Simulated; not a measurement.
# Diffusion barrier of Li in AlAs, part 2 of 2

Aim: the barrier when interstitial Li hops to an equivalent place in AlAs, in a supercell of 16 host sites with charge +1. The ends are relaxed and joined by a climbing-image nudged elastic band.

DFT PBEsol, scalar-relativistic, plane waves, PAW. The steps go on from the part before.

## (8) The band, a jump of 4.00 Å

The first end is the relaxed cell above; the second is its image under a symmetry operation of the host.

Input file input.yaml:

```yaml
crystal:
  lattice:
    - [0.0, 5.675801601, -5.675801601]
    - [5.675801601, 5.675801601, 0.0]
    - [5.675801601, 0.0, -5.675801601]
  atoms:
    - { symbol: Al, position: [0.5000621631, 0.0003314276, 0.5005354324] }
    - { symbol: Al, position: [0.5000791017, 0.4951258077, 0.5005400833] }
    - { symbol: Al, position: [-0.0051896058, 0.000361376, 0.5005592117] }
    - { symbol: Al, position: [0.0029638489, 0.5031073224, 0.4870738485] }
    - { symbol: Al, position: [0.5000722587, 0.0003350817, -0.0046601402] }
    - { symbol: Al, position: [0.4877952058, 0.5027798762, 0.0028740429] }
    - { symbol: Al, position: [0.0028353455, -0.01265588, 0.0030754126] }
    - { symbol: Al, position: [0.0030190294, 0.5031521838, 0.0032286127] }
    - { symbol: As, position: [0.1228257923, 0.125159551, 0.1232863765] }
    - { symbol: As, position: [0.1245759375, 0.6241487784, 0.1238763795] }
    - { symbol: As, position: [0.6249517673, 0.1248748974, 0.1232310349] }
    - { symbol: As, position: [0.6250875797, 0.6230723673, 0.1232620485] }
    - { symbol: As, position: [0.1228126145, 0.1251251026, 0.6250770716] }
    - { symbol: As, position: [0.1228451033, 0.6231186435, 0.6252095473] }
    - { symbol: As, position: [0.62371806, 0.1240398007, 0.6242565721] }
    - { symbol: As, position: [0.6250482327, 0.6230635293, 0.6249229284] }
    - { symbol: Li, position: [0.8748770044, 0.3741880729, 0.8737714039] }
total_charge: 1
basis:
  ecutwfc: 420
  xc_grid: 2
kpoints:
  mp_grid: { grid: [2, 2, 2], shift: [0.0, 0.0, 0.0] }
hamiltonian:
  xc: pbesol
scf:
  occupations: { method: gaussian, width: 0.02 }
output:
  forces: true
neb:
  images: 5
  f_tol: 0.05
  max_iterations: 70
  order_check: false
  final_atoms:
    - { symbol: Al, position: [0.5005592117, -0.0051896058, 0.504269018] }
    - { symbol: Al, position: [0.5005400833, 0.5000791017, 0.5042550073] }
    - { symbol: Al, position: [0.0032286127, 0.0030190294, 0.4906001742] }
    - { symbol: Al, position: [-0.0046601402, 0.5000722587, 0.5042527998] }
    - { symbol: Al, position: [0.4870738485, 0.0029638489, 0.0068549802] }
    - { symbol: Al, position: [0.5005354324, 0.5000621631, -0.0009290231] }
    - { symbol: Al, position: [0.0030754126, 0.0028353455, 0.006745122] }
    - { symbol: Al, position: [0.0028740429, 0.4877952058, 0.0065508751] }
    - { symbol: As, position: [0.1238763795, 0.1245759375, 0.1273989046] }
    - { symbol: As, position: [0.1232310349, 0.6249517673, 0.1269423004] }
    - { symbol: As, position: [0.6250770716, 0.1228126145, 0.1269852113] }
    - { symbol: As, position: [0.6249229284, 0.6250482327, 0.1269653096] }
    - { symbol: As, position: [0.1232863765, 0.1228257923, 0.6287282803] }
    - { symbol: As, position: [0.1232620485, 0.6250875797, 0.6285780045] }
    - { symbol: As, position: [0.6252095473, 0.1228451033, 0.6288267059] }
    - { symbol: As, position: [0.6242565721, 0.62371806, 0.6279855673] }
    - { symbol: Li, position: [0.8737714039, -0.1251229956, 0.8771635188] }
```

Started as:

```sh
dft run input.yaml --threads 4 --pin off --max-ram 8192MiB --backend cpu --events-out ev --progress --plain --runs-dir out
```

Standard output, cut to the lines that bear on the results:

```text
Warning: neb: disabling space-group detection — the band's intermediate images generally break the endpoint symmetry, so no spatial operation reduces the k-mesh or symmetrises the density, except that a semilocal band can use its path's symmetry ahead of convergence; time reversal is [...]
Warning: RAYON_NUM_THREADS=4 ignored (pool sized by the plan → 4); use --threads N
[...]
Pseudopotentials: kind: paw
Pseudopotential: Al, paw, valence charge 3, recommended cutoff 420 eV (normal), Al.paw
Pseudopotential: As, paw, valence charge 15, recommended cutoff 420 eV (normal), As.paw
Pseudopotential: Li, paw, valence charge 3, recommended cutoff 420 eV (normal), Li.paw
Functional definition: PBEsol
[...]
parallel-image band execution: 4 concurrent image workers
NEB image 0
Crystal: 17 atoms, lattice volume = 365.689 Å³
Basis set: ecut = 420 eV, 7119 PW (Γ), exchange–correlation on 108×108×108 points (8 copies of the dense FFT grid, shifted against one another)
Bands: 90, of which v1, the nominal top of the filled ones, is band 73 counted from 1 (72 counted from 0)
Symmetry: 1 space group operations
k-points: 8
[...]
SCF iter   1: F=—  HF=-42917.400890 eV  |F-HF|=—  |Δ(HF+E_count)|=         —  Δρ=1.42e-2  dr2=1.04e0  ethr=1.77e-3  ⟨swp⟩=6.9  Hψ=2872  notcnv=0  defer=6
[...]
NSCF: frozen V_eff on 8 k-points
NEB image 6
[...]
NSCF: frozen V_eff on 8 k-points
NEB end point (image 0): max|allowed force component| = 4.601e-3 eV/Å (the criterion of neb.relax_end_points is 1.000e-2)
NEB end point (image 6): max|allowed force component| = 4.601e-3 eV/Å (the criterion of neb.relax_end_points is 1.000e-2)
NEB image 1
[...]
NEB image 2
[...]
NEB image 3
[...]
NEB image 4
[...]
NEB image 5
[...]
SCF iter   5: F=—  HF=-42916.099456 eV  |F-HF|=—  |Δ(HF+E_count)|=   7.83e-5  Δρ=6.43e-5  dr2=2.58e-5  ethr=5.60e-7  ⟨swp⟩=2.4  Hψ=1208  notcnv=0  defer=76
```

## (9) More of the same log: climbing-image band for the jump of Li by 4.00 Å

Output, continued, cut to the lines that bear on the results:

```text
SCF iter   6: F=—  HF=-42916.099348 eV  |F-HF|=—  |Δ(HF+E_count)|=   1.08e-4  Δρ=1.85e-5  dr2=2.19e-6  ethr=1.77e-8  ⟨swp⟩=2.0  Hψ=1242  notcnv=0  defer=76
[...]
NEB iter   1: max|band force component| = 1.343e1 eV/Å  barrier→ = 6.1992 eV  barrier← = 6.1992 eV  Δτ_max = 0.1374 Å  (57 SCF iters)
[...]
NEB iter   2: max|band force component| = 1.151e1 eV/Å  barrier→ = 4.4908 eV  barrier← = 4.4908 eV  Δτ_max = 0.1947 Å  (38 SCF iters)
NEB image 1
[...]
NEB image 2
[...]
NEB image 3
[...]
NEB image 4
[...]
NEB image 5
[...]
SCF iter   6: F=—  HF=-42916.687203 eV  |F-HF|=—  |Δ(HF+E_count)|=   6.79e-8  Δρ=1.02e-5  dr2=5.65e-7  ethr=3.97e-9  ⟨swp⟩=2.0  Hψ=1295  notcnv=0  defer=9
```

## (10) The output, continued: climbing-image band for the jump of Li by 4.00 Å

Output, continued, cut to the lines that bear on the results:

```text
SCF iter   7: F=-42916.687203 eV  HF=-42916.687203 eV  |F-HF|=1.07e-9  |Δ(HF+E_count)|=   1.66e-7  Δρ=2.03e-6  dr2=3.04e-8  ethr=6.85e-11  ⟨swp⟩=4.0  Hψ=2165  notcnv=0
[...]
NEB iter   3: max|band force component| = 5.705e0 eV/Å  barrier→ = 1.7293 eV  barrier← = 1.7293 eV  Δτ_max = 0.1964 Å  (37 SCF iters)
[...]
NEB iter   5: max|band force component| = 1.963e0 eV/Å  barrier→ = 0.1865 eV  barrier← = 0.1865 eV  Δτ_max = 0.1990 Å  (35 SCF iters)
[...]
NEB iter   7: max|band force component| = 6.298e-1 eV/Å  barrier→ = 0.1948 eV  barrier← = 0.1948 eV  Δτ_max = 0.1984 Å  (29 SCF iters)
[...]
NEB iter   9: max|band force component| = 2.542e-1 eV/Å  barrier→ = 0.2466 eV  barrier← = 0.2466 eV  CI = image 5  Δτ_max = 0.0905 Å  (33 SCF iters)
NEB iter  10: max|band force component| = 1.180e-1 eV/Å  barrier→ = 0.2489 eV  barrier← = 0.2489 eV  CI = image 5  Δτ_max = 0.0279 Å  (32 SCF iters)
[...]
WARN: NEB end point (image 0): the path dips 0.403487 eV below it before the top, so the barrier from the dip is that much higher. The path crosses a lower well, or the end point is a saddle point, which neb.relax_end_points tests for
[...]
    - { symbol: Al, position: [0.5028706928388295, 0.4893886735655263, 0.008531514429634207] }
    - { symbol: Al, position: [0.013660811527691889, -0.004690835421590057, 0.01672657571707959] }
    - { symbol: Al, position: [-0.00790101151356002, 0.5243975335517465, -0.0048533285280676144] }
    - { symbol: As, position: [0.11626007753657266, 0.15293907022680245, 0.11934574686378444] }
    - { symbol: As, position: [0.1287447283550395, 0.6238224580215647, 0.13179643887042528] }
    - { symbol: As, position: [0.6268596622541095, 0.11265523381562192, 0.13819336651113376] }
    - { symbol: As, position: [0.6193916907479369, 0.6234294503138371, 0.1321190193163828] }
    - { symbol: As, position: [0.1351311542327705, 0.11264201927396672, 0.6299312427121988] }
    - { symbol: As, position: [0.12908202679466546, 0.6234051260495213, 0.6224431050184565] }
    - { symbol: As, position: [0.6270650292965414, 0.11242511040406356, 0.6301267015655618] }
    - { symbol: As, position: [0.6332447705635705, 0.601198350063648, 0.6362933645632759] }
    - { symbol: Li, position: [0.8238469628148677, 0.030154127332760017, 0.8269255355666998] }
```

Wall time 3.7 min (4 threads of Intel Xeon Platinum 8488C (Sapphire Rapids), shared host); peak memory 2.1 GiB.

## (11) The band, image by image

Images 0 and 6 are the ends. Energies count from image 0; the path length is the program's own measure over all atoms.

| image | path (Å) | energy (eV) | Li17 x y z (Å) | band force (eV/Å) |
| --- | --- | --- | --- | --- |
| 0 | 0.000 | 0.0000 | 7.08 7.09 -9.92 | - |
| 1 | 0.813 | 0.1855 | 6.68 6.67 -9.54 | 0.003 |
| 2 | 1.626 | 0.0958 | 6.20 6.19 -9.10 | 0.020 |
| 3 | 2.440 | -0.4035 | 5.76 5.74 -8.65 | 0.018 |
| 4 | 3.253 | -0.1485 | 5.34 5.32 -8.91 | 0.034 |
| 5* | 4.067 | 0.2484 | 4.86 4.85 -9.37 | 0.012 |
| 6 | 5.177 | 0.0000 | 4.27 4.25 -9.94 | - |

The star marks the climbing image.

image, energy (eV) and a bar:
```
        0      0.000 ###################
        1      0.186 ###########################
        2      0.096 #######################
        3     -0.403 
        4     -0.148 ############
        5      0.248 ##############################
        6      0.000 ###################
```

The top of the band by iteration:

| iteration | highest image above image 0 (eV) | largest band force (eV/Å) |
| --- | --- | --- |
| 1 | 6.1992 | 13.433 |
| 2 | 4.4908 | 11.514 |
| 3 | 1.7293 | 5.705 |
| 4 | 0.6762 | 3.270 |
| 5 | 0.1865 | 1.963 |
| 6 | 0.1909 | 1.195 |
| 7 | 0.1948 | 0.630 |
| 8 | 0.2071 | 0.230 |
| 9 | 0.2466 | 0.254 |
| 10 | 0.2489 | 0.118 |
| 11 | 0.2484 | 0.034 |

Positions of all images (Å):

```xyz
17
Lattice="0.000 5.676 -5.676 5.676 5.676 0.000 5.676 0.000 -5.676" Properties=species:S:1:pos:R:3 pbc="T T T" image=0 dE=0.0000
Al    2.843    2.840   -5.679
Al    5.651    5.649   -5.679
Al    2.843   -0.027   -2.812
Al    5.620    2.872   -2.781
Al   -0.025    2.840   -2.812
Al    2.870    5.622   -2.785
Al   -0.054   -0.056   -0.034
Al    2.874    2.873   -0.035
As    1.410    1.408   -1.397
As    4.246    4.250   -1.410
As    1.408    4.256   -4.247
As    4.236    7.084   -4.247
As    4.258    1.407   -4.245
As    7.085    4.234   -4.246
As    4.247    4.244   -7.083
As    7.083    7.084   -7.095
Li    7.083    7.089   -9.925
17
Lattice="0.000 5.676 -5.676 5.676 5.676 0.000 5.676 0.000 -5.676" Properties=species:S:1:pos:R:3 pbc="T T T" image=1 dE=0.1855
Al    2.912    2.908   -5.778
Al    5.689    5.686   -5.712
Al    2.846    0.011   -2.879
Al    5.591    2.940   -2.781
Al    0.014    2.842   -2.879
Al    2.944    5.586   -2.780
Al   -0.086   -0.090   -0.135
Al    2.729    2.725    0.083
As    1.373    1.370   -1.450
As    4.125    4.120   -1.315
As    1.447    4.250   -4.313
As    4.262    7.045   -4.238
As    4.254    1.443   -4.313
As    7.049    4.259   -4.239
As    4.315    4.311   -7.180
As    7.123    7.119   -7.120
Li    6.677    6.673   -9.544
17
Lattice="0.000 5.676 -5.676 5.676 5.676 0.000 5.676 0.000 -5.676" Properties=species:S:1:pos:R:3 pbc="T T T" image=2 dE=0.0958
Al    2.918    2.911   -5.813
Al    5.693    5.686   -5.715
Al    2.821    0.010   -2.911
Al    5.613    2.940   -2.830
Al    0.017    2.814   -2.911
Al    2.948    5.605   -2.830
Al   -0.063   -0.071   -0.165
Al    2.721    2.714    0.062
As    1.380    1.373   -1.483
As    4.133    4.125   -1.349
As    1.458    4.225   -4.351
As    4.265    7.048   -4.273
As    4.233    1.451   -4.351
As    7.055    4.258   -4.273
As    4.324    4.317   -7.218
As    7.134    7.126   -7.126
Li    6.199    6.191   -9.096
17
Lattice="0.000 5.676 -5.676 5.676 5.676 0.000 5.676 0.000 -5.676" Properties=species:S:1:pos:R:3 pbc="T T T" image=3 dE=-0.4035
Al    2.879    2.869   -5.781
Al    5.690    5.680   -5.708
Al    2.784   -0.009   -2.939
Al    5.659    2.893   -2.894
Al    0.001    2.774   -2.939
Al    2.904    5.648   -2.894
Al   -0.031   -0.041   -0.136
Al    2.779    2.768   -0.058
As    1.389    1.378   -1.508
As    4.200    4.189   -1.449
As    1.439    4.238   -4.351
As    4.242    7.072   -4.338
As    4.249    1.428   -4.351
As    7.082    4.231   -4.338
As    4.286    4.275   -7.206
As    7.126    7.115   -7.157
Li    5.755    5.745   -8.645
17
Lattice="0.000 5.676 -5.676 5.676 5.676 0.000 5.676 0.000 -5.676" Properties=species:S:1:pos:R:3 pbc="T T T" image=4 dE=-0.1485
Al    2.751    2.737   -5.824
Al    5.644    5.630   -5.720
Al    2.734    0.029   -2.859
Al    5.644    2.842   -2.931
Al    0.043    2.720   -2.859
Al    2.856    5.630   -2.931
Al    0.045    0.031   -0.168
Al    2.935    2.921    0.035
As    1.523    1.508   -1.381
As    4.283    4.269   -1.494
As    1.431    4.195   -4.370
As    4.282    7.066   -4.294
As    4.209    1.417   -4.370
As    7.080    4.268   -4.294
As    4.206    4.192   -7.147
As    7.015    7.001   -7.236
Li    5.338    5.324   -8.908
17
Lattice="0.000 5.676 -5.676 5.676 5.676 0.000 5.676 0.000 -5.676" Properties=species:S:1:pos:R:3 pbc="T T T" image=5 dE=0.2484
Al    2.752    2.734   -5.807
Al    5.650    5.632   -5.729
Al    2.707    0.050   -2.815
Al    5.649    2.809   -2.903
Al    0.067    2.690   -2.815
Al    2.826    5.632   -2.903
Al    0.068    0.051   -0.172
Al    2.949    2.932    0.072
As    1.545    1.528   -1.337
As    4.289    4.271   -1.479
As    1.424    4.197   -4.342
As    4.288    7.054   -4.265
As    4.215    1.406   -4.342
As    7.071    4.271   -4.266
As    4.215    4.197   -7.136
As    7.024    7.006   -7.206
Li    4.865    4.847   -9.369
17
Lattice="0.000 5.676 -5.676 5.676 5.676 0.000 5.676 0.000 -5.676" Properties=species:S:1:pos:R:3 pbc="T T T" image=6 dE=0.0000
Al    2.833    2.812   -5.703
Al    5.700    5.679   -5.703
Al    2.802    0.035   -2.803
Al    5.700    2.812   -2.836
Al    0.056    2.781   -2.803
Al    2.833    5.679   -2.836
Al    0.054    0.034   -0.056
Al    2.806    2.785   -0.053
As    1.430    1.410   -1.426
As    4.268    4.247   -1.420
As    1.418    4.245   -4.269
As    4.268    7.095   -4.268
As    4.266    1.397   -4.268
As    7.116    4.247   -4.267
As    4.266    4.246   -7.118
As    7.104    7.083   -7.107
Li    4.268    4.249   -9.938
```

## (12) What came out

The summary covers parts 1 to 2.

| quantity | value |
| --- | --- |
| relaxed cell (conventional) | a = 5.676 Å, b = 5.676 Å, c = 5.676 Å, α = 90.00°, β = 90.00°, γ = 90.00° |
| space group (0.01 Å) | F-43m (No. 216) |
| volume | 22.86 Å³/atom |
| formation energy (elements from runs with the same settings, not shown) | -0.44 eV/atom |
| barrier forwards | 0.25 eV |
| barrier backwards | 0.25 eV |
| second end relative to first | 0.000 eV |
| highest image | 5 of 0 to 6, climbing |
| band iterations | 11 |
| neighbours of Li at the start; at the top | 2 Al at 2.53 Å, 2 Al at 2.54 Å, 2 As at 2.82 Å, 4 As at 2.83 Å; 3 As at 2.42 Å, 3 Al at 2.49 Å |
| step 6, run with kspacing 0.3 (against step 4) | refused |

Relaxation left the volume within 0.5 % of the start. Measured lattice constant a of AlAs: 5.66139 Å (291 K; a printed reference work, data compilation). This calculation gives 5.676 Å (+0.3 %). That is the cell relaxed with PBEsol, without thermal expansion or zero-point motion. Along this path the system climbs 0.25 eV from the first end (10 kT at 300 K). The ends differ by 1 meV at most. The band dips to -0.40 eV at image 3, below both ends, so a lower minimum lies on the way, and the climb from that dip is 0.65 eV. The input switches the test of curvatures off, so the top was not shown to be a first-order saddle. An image lies below the start, so the start is not the lowest place along this path. In a cell of 16 sites the barrier is good to about a tenth of an eV.
